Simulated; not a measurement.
## Where the states of AlFe$_{2}$B$_{2}$ lie

```cif
data_structure
_symmetry_space_group_name_H-M 'P 1'
_symmetry_Int_Tables_number 1
_cell_length_a 5.6903
_cell_length_b 5.6903
_cell_length_c 2.8563
_cell_angle_alpha 90.000
_cell_angle_beta 90.000
_cell_angle_gamma 150.248
_cell_volume 45.90
loop_
_atom_site_label
_atom_site_type_symbol
_atom_site_fract_x
_atom_site_fract_y
_atom_site_fract_z
_atom_site_occupancy
Al1 Al 0.50000 0.50000 0.50000 1
Fe1 Fe 0.85404 0.14596 0.00000 1
Fe2 Fe 0.14596 0.85404 0.00000 1
B1 B 0.29320 0.70680 0.50000 1
B2 B 0.70680 0.29320 0.50000 1
```

The runs use the primitive cell with vectors (1.461, -5.500, 0.000), (1.461, 5.500, 0.000), (0.000, 0.000, 2.856) Å, to which the k mesh refers.

The cell is COD entry 4343330, as deposited and not checked against the literature; nothing was relaxed.

Other magnetic orders may lie lower; this is the state that the run reached.

Level of theory: DFT, PBE, all-electron LAPW, scalar-relativistic.

Sampling and basis: a Γ-centred 10×10×10 k mesh, Fermi–Dirac smearing of 0.05 eV, basis error target 1 meV/atom, spin-polarised from start moments Fe2 3, Fe3 3 μB, ending with a cell moment of 2.65 μB.

States per eV and cell, averaged over 0.6 eV, from -12.4 to 5.4 eV, with energies (bin centres) from the Fermi level; empty bins are left out. The partial columns, the largest 4 alone, are projections on Löwdin-orthogonalised atomic shells (those that the program's projection atoms carry: the occupied ones and, for some elements, an empty d or f shell; other empty shells have no column), summed over atoms of an element and both spins. Weights on diffuse s and p shells depend on that basis and aren't pure angular character.

```json
{"E (eV)": "-12.2", "spin-up": "0.26", "spin-down": "0.26", "Fe 3d": "0.02", "B 2p": "0.11", "Al 3p": "0.04", "B 2s": "0.25"}
{"E (eV)": "-11.6", "spin-up": "0.35", "spin-down": "0.34", "Fe 3d": "0.04", "B 2p": "0.15", "Al 3p": "0.04", "B 2s": "0.36"}
{"E (eV)": "-11.0", "spin-up": "0.27", "spin-down": "0.28", "Fe 3d": "0.04", "B 2p": "0.16", "Al 3p": "0.03", "B 2s": "0.26"}
{"E (eV)": "-10.4", "spin-up": "0.28", "spin-down": "0.28", "Fe 3d": "0.05", "B 2p": "0.20", "Al 3p": "0.02", "B 2s": "0.19"}
{"E (eV)": "-9.8", "spin-up": "0.32", "spin-down": "0.31", "Fe 3d": "0.06", "B 2p": "0.23", "Al 3p": "0.04", "B 2s": "0.16"}
{"E (eV)": "-9.2", "spin-up": "0.40", "spin-down": "0.38", "Fe 3d": "0.08", "B 2p": "0.29", "Al 3p": "0.07", "B 2s": "0.17"}
{"E (eV)": "-8.6", "spin-up": "0.41", "spin-down": "0.41", "Fe 3d": "0.11", "B 2p": "0.29", "Al 3p": "0.10", "B 2s": "0.15"}
{"E (eV)": "-8.0", "spin-up": "0.59", "spin-down": "0.53", "Fe 3d": "0.17", "B 2p": "0.41", "Al 3p": "0.14", "B 2s": "0.15"}
{"E (eV)": "-7.4", "spin-up": "0.64", "spin-down": "0.62", "Fe 3d": "0.21", "B 2p": "0.52", "Al 3p": "0.12", "B 2s": "0.15"}
{"E (eV)": "-6.8", "spin-up": "0.69", "spin-down": "0.66", "Fe 3d": "0.26", "B 2p": "0.60", "Al 3p": "0.15", "B 2s": "0.11"}
{"E (eV)": "-6.2", "spin-up": "0.73", "spin-down": "0.55", "Fe 3d": "0.30", "B 2p": "0.61", "Al 3p": "0.12", "B 2s": "0.07"}
{"E (eV)": "-5.6", "spin-up": "0.99", "spin-down": "0.90", "Fe 3d": "0.53", "B 2p": "0.88", "Al 3p": "0.21", "B 2s": "0.09"}
{"E (eV)": "-5.0", "spin-up": "1.33", "spin-down": "0.97", "Fe 3d": "0.86", "B 2p": "1.00", "Al 3p": "0.24", "B 2s": "0.06"}
{"E (eV)": "-4.4", "spin-up": "1.55", "spin-down": "1.17", "Fe 3d": "1.26", "B 2p": "0.94", "Al 3p": "0.33", "B 2s": "0.06"}
{"E (eV)": "-3.8", "spin-up": "2.38", "spin-down": "1.16", "Fe 3d": "2.03", "B 2p": "0.72", "Al 3p": "0.63", "B 2s": "0.05"}
{"E (eV)": "-3.2", "spin-up": "1.70", "spin-down": "1.92", "Fe 3d": "2.30", "B 2p": "0.60", "Al 3p": "0.59", "B 2s": "0.04"}
{"E (eV)": "-2.6", "spin-up": "1.65", "spin-down": "1.47", "Fe 3d": "2.52", "B 2p": "0.26", "Al 3p": "0.23", "B 2s": "0.02"}
{"E (eV)": "-2.0", "spin-up": "2.46", "spin-down": "1.13", "Fe 3d": "3.18", "B 2p": "0.18", "Al 3p": "0.12", "B 2s": "0.01"}
{"E (eV)": "-1.4", "spin-up": "2.47", "spin-down": "1.78", "Fe 3d": "3.92", "B 2p": "0.14", "Al 3p": "0.10", "B 2s": "0.01"}
{"E (eV)": "-0.8", "spin-up": "1.89", "spin-down": "2.68", "Fe 3d": "3.97", "B 2p": "0.25", "Al 3p": "0.17", "B 2s": "0.02"}
{"E (eV)": "-0.2", "spin-up": "1.40", "spin-down": "0.51", "Fe 3d": "1.42", "B 2p": "0.29", "Al 3p": "0.12", "B 2s": "0.02"}
{"E (eV)": "0.4", "spin-up": "0.48", "spin-down": "1.77", "Fe 3d": "1.86", "B 2p": "0.20", "Al 3p": "0.12", "B 2s": "0.02"}
{"E (eV)": "1.0", "spin-up": "0.54", "spin-down": "2.56", "Fe 3d": "2.46", "B 2p": "0.38", "Al 3p": "0.15", "B 2s": "0.04"}
{"E (eV)": "1.6", "spin-up": "0.76", "spin-down": "0.88", "Fe 3d": "0.96", "B 2p": "0.38", "Al 3p": "0.12", "B 2s": "0.05"}
{"E (eV)": "2.2", "spin-up": "1.14", "spin-down": "0.85", "Fe 3d": "0.98", "B 2p": "0.54", "Al 3p": "0.13", "B 2s": "0.10"}
{"E (eV)": "2.8", "spin-up": "0.86", "spin-down": "1.30", "Fe 3d": "0.93", "B 2p": "0.54", "Al 3p": "0.15", "B 2s": "0.17"}
{"E (eV)": "3.4", "spin-up": "0.95", "spin-down": "1.07", "Fe 3d": "0.64", "B 2p": "0.42", "Al 3p": "0.28", "B 2s": "0.21"}
{"E (eV)": "4.0", "spin-up": "0.96", "spin-down": "1.12", "Fe 3d": "0.51", "B 2p": "0.46", "Al 3p": "0.36", "B 2s": "0.19"}
{"E (eV)": "4.6", "spin-up": "0.80", "spin-down": "0.91", "Fe 3d": "0.33", "B 2p": "0.43", "Al 3p": "0.25", "B 2s": "0.14"}
{"E (eV)": "5.2", "spin-up": "0.74", "spin-down": "0.92", "Fe 3d": "0.24", "B 2p": "0.48", "Al 3p": "0.22", "B 2s": "0.13"}
```

Problem. Which of the resolved shells contributes most within 0.3 eV of the Fermi level?

Solution. Fe 3d, with 78 % of all states there; B 2p follows with 13 %.

Problem. Where is the centre of the filled Fe 3d states between -14 eV and the top of the filled states?

Solution. -2.58 eV from the Fermi level.

The run behind this (5 atoms in its input) needed 84 s of wall time on 2 threads (processor not recorded). The program was a development build.
